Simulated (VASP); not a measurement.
# AlP (F-43m) in VASP: notebook, part 2 of 2

VASP 6.6.1.

### Step 3. Single point, PBE

This run uses another cell than the first one, of 19.03 Å³/atom, 0.979 times its volume.

The input, INCAR:

```
SYSTEM = AlP
  ALGO = Normal
  EDIFF = 1E-6
  ENCUT = 500
  GGA = PE
  GGA_COMPAT = .False.
  ISIF = 2
  ISMEAR = -1
  LASPH = .True.
  LCHARG = .False.
  LREAL = .False.
  LWAVE = .False.
  NBANDS = 11
  NELM = 120
  PREC = Accurate
  SIGMA = 0.05
```

The input, KPOINTS:

```
k-points
0
Gamma
  8 8 8
  0 0 0
```

The input, POSCAR:

```
AlP
1.0
    0.0000000000      2.6698619393      2.6698619393
    2.6698619393      0.0000000000      2.6698619393
    2.6698619393      2.6698619393      0.0000000000
P Al
1 1
Direct
    0.7500000000      0.7500000000      0.7500000000
    0.0000000000      0.0000000000      0.0000000000
```

Potentials or basis: VASP PAW PBE potentials, release 64 (P, Al).

The run is started by

```
$ cat potpaw_PBE.64/P/POTCAR potpaw_PBE.64/Al/POTCAR > POTCAR
$ mpirun -np 1 vasp_std > vasp.out
```

OUTCAR:

```text
SYSTEM = AlP
   EDIFF = 1E-6
   ENCUT = 500
   GGA = PE
   ISIF = 2
   ISMEAR = -1
   LASPH = .True.
   LREAL = .False.
   NELM = 120
   PREC = Accurate

 ion  position               nearest neighbor table
   1  0.750  0.750  0.750-   2 2.31   2 2.31   2 2.31   2 2.31
   2  0.000  0.000  0.000-   1 2.31   1 2.31   1 2.31   1 2.31

  LATTYP: Found a face centered cubic cell.
 ALAT       =     5.3397238786

  Lattice vectors:

 A1 = (   0.0000000000,   2.6698619393,   2.6698619393)
 A2 = (   2.6698619393,   0.0000000000,   2.6698619393)
 A3 = (   2.6698619393,   2.6698619393,   0.0000000000)

Analysis of symmetry for initial positions (statically):
=====================================================================
 Subroutine PRICEL returns:
 Original cell was already a primitive cell.

 Routine SETGRP: Setting up the symmetry group for a
 face centered cubic supercell.

 Subroutine GETGRP returns: Found 24 space group operations
 (whereof 24 operations were pure point group operations)
 out of a pool of 48 trial point group operations.

The static configuration has the point symmetry T_d .

Analysis of symmetry for dynamics (positions and initial velocities):
=====================================================================
 Subroutine PRICEL returns:
 Original cell was already a primitive cell.

 Routine SETGRP: Setting up the symmetry group for a
 face centered cubic supercell.

 Subroutine GETGRP returns: Found 24 space group operations
 (whereof 24 operations were pure point group operations)
 out of a pool of 48 trial point group operations.

The dynamic configuration has the point symmetry T_d .

 Subroutine INISYM returns: Found 24 space group operations
 (whereof 24 operations are pure point group operations),
 and found     1 'primitive' translations

----------------------------------------------------------------------------------------

                                     Primitive cell

  volume of cell :      38.0624

  direct lattice vectors                    reciprocal lattice vectors
     0.000000000  2.669861939  2.669861939    -0.187275601  0.187275601  0.187275601
     2.669861939  0.000000000  2.669861939     0.187275601 -0.187275601  0.187275601
     2.669861939  2.669861939  0.000000000     0.187275601  0.187275601 -0.187275601

  length of vectors
     3.775754964  3.775754964  3.775754964     0.324370856  0.324370856  0.324370856

  position of ions in fractional coordinates (direct lattice)
     0.750000000  0.750000000  0.750000000
     0.000000000  0.000000000  0.000000000

  ion indices of the primitive-cell ions
   primitive index   ion index
                 1           1
                 2           2

----------------------------------------------------------------------------------------

 KPOINTS: k-points

Automatic generation of k-mesh.
 Grid dimensions read from file:
 generate k-points for:    8    8    8

 Generating k-lattice:

  Cartesian coordinates                     Fractional coordinates (reciprocal lattice)
    -0.023409450  0.023409450  0.023409450     0.125000000  0.000000000  0.000000000
     0.023409450 -0.023409450  0.023409450     0.000000000  0.125000000  0.000000000
     0.023409450  0.023409450 -0.023409450     0.000000000  0.000000000  0.125000000

  Length of vectors
     0.040546357  0.040546357  0.040546357

  Shift w.r.t. Gamma in fractional coordinates (k-lattice)
     0.000000000  0.000000000  0.000000000

 Subroutine IBZKPT returns following result:
 ===========================================

 Found     29 irreducible k-points:

 Following reciprocal coordinates:
            Coordinates               Weight
  0.000000  0.000000  0.000000      1.000000
  0.125000  0.000000  0.000000      8.000000
  0.250000  0.000000  0.000000      8.000000
  0.375000  0.000000  0.000000      8.000000
  0.500000  0.000000  0.000000      4.000000
  0.125000  0.125000  0.000000      6.000000
[... 16 lines left out ...]
  0.500000  0.250000  0.125000     48.000000
 -0.375000  0.250000  0.125000     24.000000
 [... further k-points ...]
   k-points           NKPTS =     29   k-points in BZ     NKDIM =     29   number of bands    NBANDS=     11
   number of dos      NEDOS =    301   number of ions     NIONS =      2
   total plane-waves  NPLWV =  21952
   dimension x,y,z NGX =    28 NGY =   28 NGZ =   28
   dimension x,y,z NGXF=    56 NGYF=   56 NGZF=   56
   ions per type =               1   1
   NGX,Y,Z   is equivalent  to a cutoff of  12.33, 12.33, 12.33 a.u.
   NGXF,Y,Z  is equivalent  to a cutoff of  24.66, 24.66, 24.66 a.u.
 SYSTEM =  AlP
   PREC   = accura    normal or accurate (medium, high low for compatibility)
   ISTART =      0    job   : 0-new  1-cont  2-samecut
   ICHARG =      2    charge: 1-file 2-atom 10-const
   ISPIN  =      1    spin polarized calculation?
   LNONCOLLINEAR =      F non collinear calculations
   LSORBIT =      F    spin-orbit coupling
   LASPH  =      T    aspherical Exc in radial PAW
   ENCUT  =  500.0 eV  36.75 Ry    6.06 a.u.   6.88  6.88  6.88*2*pi/ulx,y,z
   NELM   =    120;   NELMIN=  2; NELMDL= -5     # of ELM steps
   EDIFF  = 0.1E-05   stopping-criterion for ELM
   LREAL  =      F    real-space projection
   EDIFFG = 0.1E-04   stopping-criterion for IOM
   NSW    =      0    number of steps for IOM
   IBRION =     -1    ionic relax: 0-MD 1-quasi-New 2-CG
   NFREE  =      0    steps in history (QN), initial steepest desc. (CG)
   ISIF   =      2    stress and relaxation
   ISYM   =      2    0-nonsym 1-usesym 2-fastsym
   POTIM  = 0.5000    time-step for ionic-motion
   TEBEG  =    0.0;   TEEND  =   0.0 temperature during run
   PSTRESS=    0.0 pullay stress
   NELECT =       8.0000    total number of electrons
   NUPDOWN=      -1.0000    fix difference up-down
   EMIN   =  10.00;   EMAX   =-10.00  energy-range for DOS
   EFERMI =   0.00;   METHOD = LEGACY
   ISMEAR =    -1;   SIGMA  =   0.05  broadening in eV -4-tet -1-fermi 0-gaus
   EFERMI_NEDOS =   21; number of points for ismear=-14 and -15
   IALGO  =     38    algorithm
   IMIX   =      4    mixing-type and parameters
     AMIX     =   0.40;   BMIX     =  1.00
     AMIX_MAG =   1.60;   BMIX_MAG =  1.00
  volume/ion in A,a.u.               =      19.03       128.43
  Fermi-wavevector in a.u.,A,eV,Ry     =   0.973358  1.839380 12.890516  0.947426
  Thomas-Fermi vector in A             =   2.103731
   LORBIT       =      0    0 simple, 1 ext, 2 COOP (PROOUT), +10 PAW based schemes
   GGA     = PE    functional components
   LHFCALC =     F    Hartree Fock is set to
   AEXX    =    0.0000 exact exchange contribution
   IVDW    =     0    specifies the selected vdW correction
   LEPSILON=     F    determine dielectric tensor
   LRPA    =     F    only Hartree local field effects (RPA)
 non-spin polarized calculation
  energy-cutoff  :      500.00
  volume of cell :       38.06
 maximum number of plane-waves:       982
   NGX = 13   NGY = 13   NGZ = 13

 number of electron       7.9999999 magnetization

 Free energy of the ion-electron system (eV)
  ---------------------------------------------------
  ext. energy  EPLUGINS =         0.00000000
  ---------------------------------------------------
  free energy    TOTEN  =       -10.27931534 eV

  energy without entropy =      -10.27931533  energy(sigma->0) =      -10.27931534

 E-fermi :   5.9405     XC(G=0):  -9.4712

 val. band max:        5.2122372242   @ k =   0.0000   0.0000   0.0000
 cond. band min:       6.6502153057   @ k =   0.5000   0.5000   0.0000
 fundamental gap:      1.4379780815
 Fermi energy:         5.9405374731

 k-point     1 :       0.0000    0.0000    0.0000
  band No.  band energies     occupation
      1      -6.6903      2.00000
      2       5.2122      2.00000
      3       5.2122      2.00000
      4       5.2122      2.00000
      5       9.0986      0.00000
      6       9.8654      0.00000
      7       9.8654      0.00000
      8       9.8654      0.00000
      9      14.1201      0.00000
     10      14.1201      0.00000
     11      15.9857      0.00000
[... 309 lines left out ...]
 k-point    24 :      -0.3750    0.2500    0.1250
  band No.  band energies     occupation
      1      -4.4959      2.00000
      2      -0.2170      2.00000
      3       2.4629      2.00000
      4       3.6202      2.00000
      5       9.2140      0.00000
      6       9.8662      0.00000
      7      12.3183      0.00000
      8      13.1688      0.00000
      9      14.5331      0.00000
     10      16.9809      0.00000
     11      18.4421      0.00000

 [... further k-points ...]

------------------------ aborting loop because EDIFF is reached ----------------------------------------

  FORCE on cell =-STRESS in cart. coord.  units (eV):
  Direction    XX          YY          ZZ          XY          YZ          ZX
  --------------------------------------------------------------------------------------
  -------------------------------------------------------------------------------------
  Total        2.1830593      2.1830593      2.1830593      0.0000000      0.0000000      0.0000000
  in kB       91.8924236     91.8924236     91.8924236      0.0000000      0.0000000      0.0000000
  external PRESSURE =      91.8924236 kB  Pullay stress =       0.0000000 kB

 VOLUME and BASIS-vectors are now :
 -----------------------------------------------------------------------------
  energy-cutoff  :      500.00
  volume of cell :       38.06
      direct lattice vectors                 reciprocal lattice vectors
     0.000000000  2.669861939  2.669861939    -0.187275601  0.187275601  0.187275601
     2.669861939  0.000000000  2.669861939     0.187275601 -0.187275601  0.187275601
     2.669861939  2.669861939  0.000000000     0.187275601  0.187275601 -0.187275601

 POSITION                                       TOTAL-FORCE (eV/Angst)
 -----------------------------------------------------------------------------------
      4.00479      4.00479      4.00479         0.000000      0.000000      0.000000
      0.00000      0.00000      0.00000        -0.000000     -0.000000     -0.000000
 -----------------------------------------------------------------------------------
    total drift:                               -0.000000     -0.000000     -0.000000

  FREE ENERGIE OF THE ION-ELECTRON SYSTEM (eV)
  ---------------------------------------------------
  free  energy   TOTEN  =       -10.2793153417 eV

  energy  without entropy=      -10.2793153290  energy(sigma->0) =      -10.27931534
```

stdout:

```text
POSCAR found type information on POSCAR P Al
 POSCAR found :  2 types and       2 ions
 scaLAPACK will be used
 LDA part: xc-table for (Slater+PW92), standard interpolation
 POSCAR, INCAR and KPOINTS ok, starting setup
 FFT: planning ... GRIDC
 FFT: planning ... GRID_SOFT
 FFT: planning ... GRID
 WAVECAR not read
 entering main loop
```

Wall time 8.5 s (1 thread of Intel Xeon Platinum 8375C at 2.90GHz (Ice Lake), shared host); peak memory 0.15 GiB.

What came out:

```yaml
Free_energy: -10.2793 eV
Pressure: 9.2 GPa
Band_gap_on_the_k_mesh: 1.44 eV, indirect (least direct gap 3.68 eV)
```

Levels at points of the mesh, in eV from the valence-band top:
```csv
k point,band 1,band 2,band 3,band 4,band 5,band 6,band 7,band 8
"(0.00, 0.00, 0.00)",-11.90,0.00,0.00,0.00,3.89,4.65,4.65,4.65
"(0.50, 0.00, 0.00)",-10.05,-5.84,-0.80,-0.80,3.07,4.83,4.83,8.45
"(0.50, 0.50, 0.00)",-9.32,-5.54,-2.24,-2.24,1.44,2.44,11.65,11.65
```

A k mesh can miss the band edges. As with any semilocal functional, this PBE gap is likely too small.

### Step 4. Single point, PBE

The input, INCAR:

```
SYSTEM = AlP
  PREC = Accurate
  ENCUT = 500
  EDIFF = 1E-6
  ISMEAR = -1
  SIGMA = 0.05
  LREAL = .False.
  LASPH = .True.
  NELM = 120
  ALGO = Normal
  ISIF = 2
  LWAVE = .False.
  LCHARG = .True.
  GGA = PE
  LELF = .True.
  LVHAR = .True.
  NBANDS = 11
  GGA_COMPAT = .False.
```

The input, KPOINTS:

```
regular mesh
0
Gamma
  8 8 8
  0 0 0
```

The input, POSCAR:

```
AlP
1.0
    0.0000000000      2.6886644034      2.6886644034
    2.6886644034      0.0000000000      2.6886644034
    2.6886644034      2.6886644034      0.0000000000
P Al
1 1
Direct
    0.7500000000      0.7500000000      0.7500000000
    0.0000000000      0.0000000000      0.0000000000
```

The run is started by

```
$ cat potpaw_PBE.64/P/POTCAR potpaw_PBE.64/Al/POTCAR > POTCAR
$ mpirun -np 1 vasp_std > vasp.out
```

It took 8.9 s on 1 thread of Intel Xeon Platinum 8375C at 2.90GHz (Ice Lake), shared host; peak memory 0.15 GiB.

Results (log left out):

* Free energy: -10.3197 eV
* Pressure: 6.8 GPa
* Band gap on the k mesh: 1.48 eV, indirect (least direct gap 3.68 eV)

Levels at points of the mesh, in eV from the valence-band top:
```csv
k point,band 1,band 2,band 3,band 4,band 5,band 6,band 7,band 8
"(0.00, 0.00, 0.00)",-11.77,0.00,0.00,0.00,3.70,4.62,4.62,4.62
"(0.50, 0.00, 0.00)",-9.98,-5.74,-0.79,-0.79,2.99,4.83,4.83,8.40
"(0.50, 0.50, 0.00)",-9.27,-5.47,-2.20,-2.20,1.48,2.45,11.47,11.47
```

### Step 5. Single point, LDA

This run uses another cell than the first one, of 20.25 Å³/atom, 1.042 times its volume.

The input, INCAR:

```
ALGO = Normal
EDIFF = 1E-6
ENCUT = 500
GGA_COMPAT = F
ISIF = 2
ISMEAR = -1
LASPH = T
LCHARG = F
LREAL = F
LWAVE = F
NBANDS = 11
NELM = 120
PREC = Accurate
SIGMA = 0.05
```

The input, KPOINTS:

```
k-points
0
Gamma
  8 8 8
```

The input, POSCAR:

```
AlP
1.0
    0.0000000000      2.7255000000      2.7255000000
    2.7255000000      0.0000000000      2.7255000000
    2.7255000000      2.7255000000      0.0000000000
P Al
1 1
Direct
    0.7500000000      0.7500000000      0.7500000000
    0.0000000000      0.0000000000      0.0000000000
```

Potentials or basis: VASP PAW LDA potentials, release 64 (P, Al).

The run is started by

```
$ cat potpaw_LDA.64/P/POTCAR potpaw_LDA.64/Al/POTCAR > POTCAR
$ mpirun -np 1 vasp_std > vasp.out
```

It took 7.6 s on 1 thread of Intel Xeon Platinum 8375C at 2.90GHz (Ice Lake), shared host; peak memory 0.13 GiB.

The run converged. Its results:

* Free energy: -11.4114 eV
* Pressure: -0.8 GPa
* Band gap on the k mesh: 1.43 eV, indirect (least direct gap 3.16 eV)

Levels at points of the mesh, in eV from the valence-band top:
| k point | band 1 | band 2 | band 3 | band 4 | band 5 | band 6 | band 7 | band 8 |
| --- | --- | --- | --- | --- | --- | --- | --- | --- |
| (0.00, 0.00, 0.00) | -11.53 | 0.00 | 0.00 | 0.00 | 3.16 | 4.48 | 4.48 | 4.48 |
| (0.50, 0.00, 0.00) | -9.82 | -5.60 | -0.77 | -0.77 | 2.69 | 4.73 | 4.73 | 8.08 |
| (0.50, 0.50, 0.00) | -9.15 | -5.37 | -2.13 | -2.13 | 1.43 | 2.33 | 10.93 | 10.93 |

### Step 6. Single point, LDA

This run uses another cell than the first one, of 19.84 Å³/atom, 1.021 times its volume.

The input, INCAR:

```
SYSTEM = AlP
ALGO = Normal
EDIFF = 1E-6
ENCUT = 500
GGA = CA
GGA_COMPAT = .False.
ISIF = 2
ISMEAR = -1
LASPH = .True.
LCHARG = .True.
LELF = .True.
LREAL = .False.
LVHAR = .True.
LWAVE = .False.
NBANDS = 11
NELM = 120
PREC = Accurate
SIGMA = 0.05
```

The input, KPOINTS:

```
k-points
0
Gamma
  8 8 8
  0 0 0
```

The input, POSCAR:

```
AlP
1.0
    0.0000000000      2.7072075025      2.7072075025
    2.7072075025      0.0000000000      2.7072075025
    2.7072075025      2.7072075025      0.0000000000
P Al
1 1
Direct
    0.7500000000      0.7500000000      0.7500000000
    0.0000000000      0.0000000000      0.0000000000
```

Potentials or basis: VASP PAW LDA potentials, release 64 (P, Al).

The run is started by

```
$ cat potpaw_LDA.64/P/POTCAR potpaw_LDA.64/Al/POTCAR > POTCAR
$ mpirun -np 1 vasp_std > vasp.out
```

Wall time 8.7 s (1 thread of Intel Xeon Platinum 8375C at 2.90GHz (Ice Lake), shared host); peak memory 0.13 GiB.

The run converged. Its results:

* Free energy: -11.4107 eV
* Pressure: 1.0 GPa
* Band gap on the k mesh: 1.39 eV, indirect (least direct gap 3.33 eV)

Levels at points of the mesh, in eV from the valence-band top:
```csv
k point,band 2,band 3,band 4,band 5,band 6,band 7
"(0.00, 0.00, 0.00)",0.00,0.00,0.00,3.33,4.51,4.51
"(0.50, 0.00, 0.00)",-5.69,-0.78,-0.78,2.76,4.74,4.74
"(0.50, 0.50, 0.00)",-5.44,-2.17,-2.17,1.39,2.32,11.10
```

### Step 7. The runs side by side

```tsv
level	potentials or basis	cell	gap on the mesh (eV)	pressure (GPa)
LDA	VASP PAW LDA potentials, release 64 (P, Al)	a = 3.802 Å, angles 60.0°, 2 atoms	1.35	3.1
PBE	VASP PAW PBE potentials, release 64 (P, Al)	a = 3.776 Å, angles 60.0°, 2 atoms	1.44	9.2
PBE	VASP PAW PBE potentials, release 64 (P, Al)	a = 3.802 Å, angles 60.0°, 2 atoms	1.48	6.8
LDA	VASP PAW LDA potentials, release 64 (P, Al)	a = 3.854 Å, angles 60.0°, 2 atoms	1.43	-0.8
LDA	VASP PAW LDA potentials, release 64 (P, Al)	a = 3.829 Å, angles 60.0°, 2 atoms	1.39	1.0
```

Alike in all rows: task single point; no spin polarisation; k mesh 8 × 8 × 8; cutoff (eV) 500; smearing fermi-dirac 0.05 eV.

Total energies depend on the potentials used, so only differences within one code and one set of settings carry meaning.

### Step 8. How close it comes

Step 5. Against the measured gap of AlP, 2.505 eV (indirect; 4.2 K; a printed reference work, data compilation), the calculated 1.43 eV is off by -1.07 eV. The value is that of LDA on a finite k mesh, which can miss the band edges, without temperature or zero-point motion. Semilocal functionals fall short of measured gaps as a rule.

Step 6. Measured gap of AlP: 2.505 eV (indirect; 4.2 K; a printed reference work, data compilation). This calculation gives 1.39 eV (-1.11 eV). The value is that of LDA on a finite k mesh, which can miss the band edges, without temperature or zero-point motion. Semilocal functionals fall short of measured gaps as a rule.
